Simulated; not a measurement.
Runs of the program on CuTe. Symmetry: Pmmn, No. 59, orthorhombic system. Conventional cell: a = 3.155 Å, b = 4.092 Å, c = 6.956 Å, α = 90.00°, β = 90.00°, γ = 90.00°. Te (site symmetry mm2) is surrounded by 4 Cu at 2.60 to 2.76 Å. Cu (site symmetry mm2) is surrounded by 4 Te at 2.60 to 2.76 Å and 4 Cu at 2.67 Å.

```csv
task,level,potentials or basis,U,k mesh,cutoff (eV),smearing,basis error allowed,mesh quality,gap on the mesh (eV),pressure (GPa),V0 of scaled cells (Å³/atom),B0 (GPa),largest force (eV/Å)
density of states,PBEsol+U,"all-electron LAPW, scalar-relativistic",Cu d U = 8 eV,8 × 7 × 4,269,fermi-dirac 0.05 eV,0.002 eV/atom,not flagged,none,-1.3,-,-,0.12
single point,PBEsol,"all-electron LAPW, scalar-relativistic",-,5 × 4 × 2,269,fermi-dirac 0.03 eV,0.002 eV/atom,coarse,none,-2.4,-,-,0.38
band structure,r2SCAN,"all-electron LAPW, scalar-relativistic",-,8 × 7 × 4,269,fermi-dirac 0.05 eV,0.002 eV/atom,not flagged,-,-0.4,-,-,(a)
phonons,PBEsol,"all-electron LAPW, scalar-relativistic",-,8 × 7 × 4,290,fermi-dirac 0.05 eV,0.002 eV/atom,not flagged,none,-,-,-,0.28
density of states,PBEsol+U,"all-electron LAPW, scalar-relativistic",Cu d U = 4 eV,8 × 7 × 4,269,fermi-dirac 0.05 eV,0.002 eV/atom,not flagged,none,-2.1,-,-,0.14
equation of state,PBEsol,"all-electron LAPW, scalar-relativistic",-,8 × 7 × 4,-,fermi-dirac 0.05 eV,0.001 eV/atom,not flagged,-,-,(b),80,-
equation of state,r2SCAN,"all-electron LAPW, scalar-relativistic",-,8 × 7 × 4,-,fermi-dirac 0.05 eV,0.002 eV/atom,not flagged,-,-,22.31,73,-
density of states,PBEsol,all-electron PAW datasets made for the crystal,-,8 × 7 × 4,240,fermi-dirac 0.05 eV,-,not flagged,none,-2.7,-,-,0.28
```

Alike in all rows: no spin polarisation; cell as given.

Question: Estimate the missing entries.

Answer: (a) 0.29; (b) 21.62.

Caveats: some runs use coarse meshes; this functional lacks dispersion, which binds the layers, so the pressure and a relaxed spacing across them are unreliable (some runs); U is the effective U less J, on atomic orbitals that reach past the spheres (some runs); U without spin polarisation on a metal has little footing (some runs); the U is typed as a test and isn't derived for this compound (some runs); the cell was scaled at fixed shape and fractional positions, which overstates the stiffness of a crystal with free parameters, most of all of layers and chains (some runs); the k mesh is thin for a metal, which can move the energy by tens of meV per atom (some runs); a metal's response needs a denser mesh (some runs).

A k mesh can miss the band edges, and the runs leave out spin-orbit coupling on Te.

A gap of «none» marks a metal or a gap under the smearing width.

Not every run made on this cell is shown here.

Cost: 8 timed runs behind this needed 12 s to 7.2 min of wall time each (median 90 s), on 2 threads of Arm Neoverse V2 or Intel Xeon at 2.5 GHz (Skylake/Cascade Lake). For example: PBEsol single point (4 atoms), 12 s; r2SCAN band structure (4 atoms), 49 s; PBEsol equation of state (4 atoms), 3.6 min; r2SCAN equation of state (4 atoms), 4 min; PBEsol phonon run, 7.2 min. Launch command of the longest: `dft run input.yaml --threads 2 --pin off --max-ram 8192MiB --backend cpu --events-out ev --progress --plain --runs-dir out`. The times give a sense of scale, and aren't a controlled comparison. The hosts were shared, and the program was a development build.
